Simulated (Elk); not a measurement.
**Core levels of Ca**

```
Ca
1.0
    -2.09649    2.10173    2.44535
     2.09649   -2.10173    2.44535
     2.09649    2.10173   -2.44535
Ca
1
Direct
  0.50000 0.50000 0.00000
```

The cell is the one relaxed in the Materials Project (mp-1183455), not relaxed further here; entries there can be hypothetical.

The calculation used DFT, PBE, all-electron APW+lo, Dirac cores, scalar-relativistic bands (Elk 11.2.3 with local patches).

Settings: a Γ-centred 11×11×11 k mesh, Fermi–Dirac smearing of 0.0272 eV, R·Kmax = 8 on the mean sphere radius, lmax = 10, no spin polarisation; local orbitals for empty d or f shells were added to the species files; no run of a second program bears this one out, and levels, gaps and moments can depend on Elk's basis and start.

Levels are Kohn–Sham eigenvalues in eV below the Fermi level. Cores are solved by the Dirac equation on point nuclei, without Breit or QED terms; the bands are scalar-relativistic. These are initial-state values: measured binding energies are usually larger (except deep s levels of the heaviest atoms), while splittings and shifts carry over better.

Ca (sphere radius 2.40 bohr, 18.09 e inside): 1s 3943.9, 2s 409.14, 2p1/2 331.98, 2p3/2 328.29

(1) What are the spin–orbit splittings of the core shells of Ca?

Answers

(1) 2p 3.7 eV.

Timing: the Elk run behind this took 61 s (wall time) on one thread of Arm Neoverse V1. The command was `OMP_NUM_THREADS=1 elk`. The host was shared, so the time is rough.
